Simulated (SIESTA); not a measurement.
Runs of SIESTA 5.4.2 on TaRu. Symmetry: P4/mmm, No. 123, tetragonal system. The conventional cell has a = 3.053 Å, b = 3.053 Å, c = 3.389 Å, α = 90.00°, β = 90.00°, γ = 90.00°. Ta (site symmetry 4/mmm) is surrounded by 8 Ru at 2.74 Å and 4 Ta at 3.05 Å. Around Ru (site symmetry 4/mmm) lie 8 Ta at 2.74 Å and 4 Ru at 3.05 Å. 

| task | level | potentials or basis | cell | k mesh | smearing | mixed quantity | displacement | pp xc | diagonaliser | grid cutoff | energy shift | other keys | gap on the mesh (eV) | pressure (GPa) | largest force (eV/Å) |
| --- | --- | --- | --- | --- | --- | --- | --- | --- | --- | --- | --- | --- | --- | --- | --- |
| single point | PBE | PseudoDojo 0.4 standard (PBE files), DZP (energy shift 0.003 Ry; two zetas on semicore shells) | as given | 9 × 9 × 8 | fermi-dirac 0.05 eV | - | - | - | - | 800 Ry | 0.003 Ry | - | none | (a) | - |
| atomic charges | SOGGA | PseudoDojo 0.4 standard (LDA files), TZ (energy shift 0.01 Ry) | atoms moved at random, drawn with an rms of 0.1 Å | 9 × 9 × 8, shifted | fermi-dirac 0.05 eV | - | - | lda | Expert | 800 Ry | 0.01 Ry | pp_xc = lda; diag = Expert; kshift = 0.5 | none | -15.9 | 1.04 |
| single point | PBE | PseudoDojo 0.4 standard (PBE files), DZP (energy shift 0.003 Ry; two zetas on semicore shells) | atoms moved at random, drawn with an rms of 0.05 Å | 9 × 9 × 8 | fermi-dirac 0.05 eV | - | - | - | - | 800 Ry | 0.003 Ry | - | none | 5.5 | 0.41 |
| atomic charges | PBE | SPMS 1.0 (PBE files) or PseudoDojo by element, SZP (energy shift 0.01 Ry) | as given | 9 × 9 × 8 | fermi-dirac 0.05 eV | - | - | - | - | 800 Ry | 0.01 Ry | - | none | -12.2 | - |

Alike in all rows: no spin polarisation.

Problem. Fill in the values left out.

Solution. (a) 5.2.

Caveats: the basis of atomic orbitals isn't converged, which shifts pressures, moduli and gaps; short orbitals over semicore shells can move pressures by several GPa (some runs); the basis has no polarisation orbitals (some runs); semicore shells carry a single zeta, which can move pressures by several GPa and volumes by a few percent (some runs); the potentials were made for another functional, which shifts forces and pressure (some runs); the valence orbitals were made in a potential fitted to the semicore shell under them, which widens gaps by tenths of an eV or more (some runs).

A k mesh can miss the band edges, and the runs leave out spin-orbit coupling on Ru, Ta.

A gap of «none» marks a metal or a gap under the smearing width.

Time and hardware: 4 timed runs behind this (inputs of 2 atoms) took 26 s to 3.9 min of wall time each, on one thread of AMD EPYC 7R43 (Zen 3) or Arm Neoverse V1. Launch command of the longest: `siesta TaRu.fdf > TaRu.out 2>&1`. The hosts were shared, so the times are rough.
